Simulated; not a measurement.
NaF (Villiaumite): the effect of functional

Crystal: NaF (Villiaumite).

```
Na F
1.0
     0.00000    2.30443    2.30443
     2.30443    0.00000    2.30443
     2.30443    2.30443    0.00000
Na F
1 1
Cartesian
  0.0000 0.0000 0.0000
  2.3044 2.3044 2.3044
```

The cell isn't the ideal one: volume scaled by 0.98.

Alike in all runs:

- Program: an electronic-structure code
- Task: single point
- Potentials or basis: all-electron LAPW, scalar-relativistic
- Basis error allowed: 0.001 eV/atom
- k mesh: 10 × 10 × 10
- Occupations: fermi-dirac, width 0.05 eV
- Spin: no spin polarisation

| functional | cutoff | gap on the mesh (eV) | pressure (GPa) |
| --- | --- | --- | --- |
| LDA | 265 eV (chosen from the basis error) | 6.05 | -3.6 |
| PBEsol | 266 eV (chosen from the basis error) | 6.26 | 0.7 |
| r2SCAN | 265 eV (chosen from the basis error) | ? | ? |

**Question.** What does the run with functional r2SCAN give?

**Answer.** gap on the mesh 7.22 eV; pressure -0.5 GPa.

A k mesh can miss the band edges.

Runs at the PBE level aren't shown here.

Wall time of the runs with 2 atoms in the input: PBEsol single point, 4.5 s; r2SCAN single point, 5.7 s; LDA single point, 6.9 s. They ran on one thread of Intel Xeon Platinum 8259CL (Skylake/Cascade Lake). Each time covers all that its run computed. The hosts were shared, so the times are rough. The program was a development build.
